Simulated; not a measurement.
TlCl:

```
Tl Cl
1.0
     3.83400    0.00000    0.00000
     0.00000    3.83400    0.00000
     0.00000    0.00000    3.83400
Tl Cl
1 1
Direct
  0.00000 0.00000 0.00000
  0.50000 0.50000 0.50000
```

Program: an electronic-structure code. Alike in all runs: potentials or basis built-in PAW; no spin polarisation; cell as given; k mesh 7 × 7 × 7. Hardware: 2 threads of Intel(R) Xeon(R) Processor @ 2.50GHz (Skylake/Cascade Lake), with other jobs on the host.

Order these runs on this cell by their wall time, lowest first.
A. task band structure; level r2SCAN; cutoff (eV) 500; smearing fermi-dirac 0.05 eV; points for each segment of the path 14
B. task band structure; level BLYP; cutoff (eV) 420; smearing fermi-dirac 0.05 eV; points for each segment of the path 14
C. task Born charges and dielectric tensor; level LDA; cutoff (eV) 420; smearing fixed
D. task single point; level PBE; cutoff (eV) 420; smearing gaussian 0.029 eV

D (1.5 s), B (3.7 s), A (7.8 s), C (18 s).
